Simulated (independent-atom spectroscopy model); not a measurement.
## Electron backscattering and penetration of SrZrN₂

Material: SrZrN₂, density 5.874 g/cm³ (from a DFT-relaxed cell). Simulated by single-scattering Monte Carlo in a thick homogeneous target (6000 tracks per energy, so values carry statistical noise): Dirac partial-wave elastic cross sections of free atoms and continuous slowing down by the Joy-Luo formula, without straggling or secondary electrons. Tracks are followed down to 3 % of the beam energy or 100 eV, whichever is larger.

Input settings:

```yaml
task: "sem"
elements: ["Sr", "Zr", "N"]
counts: [1, 1, 2]
density: 5.874   # g/cm^3
beam_energy: [5, 15, 50]   # keV
tilt: 70   # deg
```

Beam tilt 70° from the normal.

```csv
beam (keV),backscatter coefficient,mean exit energy / beam energy,depth holding 99 % of tracks (nm),median deposition depth (nm),radius holding 90 % of exits (nm)
5,0.57,0.79,140,33,91
15,0.60,0.82,850,210,520
50,0.60,0.84,6400,1700,3800
```

Run: 1.2 s of CPU time on 1 thread of Intel(R) Xeon(R) Processor @ 2.60GHz (shared host), peak memory 0.87 GiB.
